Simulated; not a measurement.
**What is wrong with this input? (TaO₂)**

Someone meant to compute TaO₂ with r2SCAN, plane waves and PAW and wrote this input.

```yaml
crystal:
  lattice:
    - [9.4621383771, 0.0, 0.0]
    - [0.0, 9.4621383771, 0.0]
    - [0.0, 0.0, 5.4350453629]
  atoms:
    - { symbol: Ta, position: [0.0, 0.0, 0.5] }
    - { symbol: Ta, position: [0.5, 0.5, 0.0] }
    - { symbol: O, position: [0.714724, 0.285276, 0.5] }
    - { symbol: O, position: [0.285276, 0.714724, 0.5] }
    - { symbol: O, position: [0.214724, 0.214724, 0.0] }
    - { symbol: O, position: [0.785276, 0.785276, 0.0] }
basis:
  ecutwfc: 500
kpoints:
  mp_grid: { grid: [2, 2, 4] }
hamiltonian:
  xc: r2scan
scf:
  occupations: { method: gaussian, width: 0.1 }
  max_iter: 67
output:
  forces: true
  stress: true
  eigenvalues: true
```

Command:

```bash
dft run input.yaml --threads 1 --pin off --max-ram 2560MiB --backend cpu --events-out ev --progress --plain --runs-dir out
```

From the log (HF is the Harris–Foulkes energy, dr2 the density residual in eV):

```text
band count auto-derived: 32, from the close of a first SCF at 31 (N_el = 50.0; filled up to band 25; 31 by the electrons, moments and atoms)
Pseudopotential: Ta, paw, valence charge 13, recommended cutoff 500 eV (meta_gga)
Pseudopotential: O, paw, valence charge 6, recommended cutoff 500 eV (meta_gga)
Crystal: 6 atoms, lattice volume = 486.611 Å³
Basis set: ecut = 500 eV, 12367 PW (Γ), exchange–correlation on 288×288×160 points (64 copies of the dense FFT grid, shifted against one another)
Bands: 31, of which v1, the nominal top of the filled ones, is band 25 counted from 1 (24 counted from 0)
Symmetry: 16 space group operations
Space group: P42/mnm (ITA 136), of the structure as read, at distance tolerance 7.9e-5 Å
k-points: 9 of 16
PAW frozen core: Ta, regenerated for the run's functional (the file was generated under x = pbe(κ = 0.804, μ = 0.2195), c = pbe(β = 0.0667))
PAW frozen core: O, regenerated for the run's functional (the file was generated under x = pbe(κ = 0.804, μ = 0.2195), c = pbe(β = 0.0667))
Initial density: superposition of atomic densities, corrected by the library's trained network
SCF iter   1: HF=-22118.715990 eV  Δρ=2.38e-2  dr2=5.08e0  dr2_τ=1.87e-1
SCF iter   2: HF=-22118.710171 eV  Δρ=1.30e-2  dr2=1.11e0  dr2_τ=4.67e-1
SCF iter   3: HF=-22119.122310 eV  Δρ=4.19e-2  dr2=1.75e1  dr2_τ=7.14e-1  recentre
SCF iter   4: HF=-22118.992887 eV  Δρ=2.83e-2  dr2=7.07e0  dr2_τ=2.22e-1
   ...
SCF iter  19: HF=-22119.177594 eV  Δρ=1.23e-5  dr2=1.35e-6  dr2_τ=7.25e-8
SCF iter  20: HF=-22119.177594 eV  Δρ=8.16e-6  dr2=6.30e-7  dr2_τ=1.45e-8
SCF iter  21: F=-22119.177594 eV  HF=-22119.177594 eV  Δρ=2.53e-6  dr2=5.04e-8  dr2_τ=3.99e-9
SCF 1, on 31 bands, converged in 21 iterations: F = -22119.177594 eV; the run's SCF on all bands comes behind
The result of the SCF on 31 bands, without a stress, told ahead of the SCF on all bands, whose result is the run's:
SCF converged after 21 iterations
Free energy (F): -22119.177594 eV
E sigma→0 (E₀):  -22119.051171 eV
Entropy (-TS):   -0.252847 eV (-42.141 meV/atom)
Fermi energy:    -3.821941 eV
--- Forces (eV/Å), atoms counted from 1 ---
  atom   1  Ta     0.00000000    -0.00000000     0.00000000
  atom   2  Ta     0.00000000    -0.00000000     0.00000000
  atom   3  O     -0.04202444     0.04202444     0.00000000
  atom   4  O      0.04202444    -0.04202444     0.00000000
  atom   5  O     -0.04202444    -0.04202444     0.00000000
  atom   6  O      0.04202444     0.04202444     0.00000000
```

**Question.** The run converged, but its numbers aren't those of the intended crystal and state. Why?

**Answer.** The fault is lattice vectors in bohr read as angstrom. Every length is 1.89 times too long, so the atoms are nearly free. The cure is the vectors in angstrom.

The change to the input (which also takes the mesh and iteration limit of the reference run):

```diff
 crystal:
   lattice:
-    - [9.4621383771, 0.0, 0.0]
-    - [0.0, 9.4621383771, 0.0]
-    - [0.0, 0.0, 5.4350453629]
+    - [5.007146, 0.0, 0.0]
+    - [0.0, 5.007146, 0.0]
+    - [0.0, 0.0, 2.876101]
 kpoints:
-  mp_grid: { grid: [2, 2, 4] }
+  mp_grid: { grid: [8, 8, 12] }
 scf:
-  max_iter: 67
```

With the mended input the run converges and gives a largest force of 0.040 eV/Å, no gap. The faulty run's energy lay 8.39 eV per atom higher.

Time of the mended run: 43 s on 1 thread of Oxide Virtual Turin-like Processor (Zen 5) (shared host), peak memory 0.68 GiB.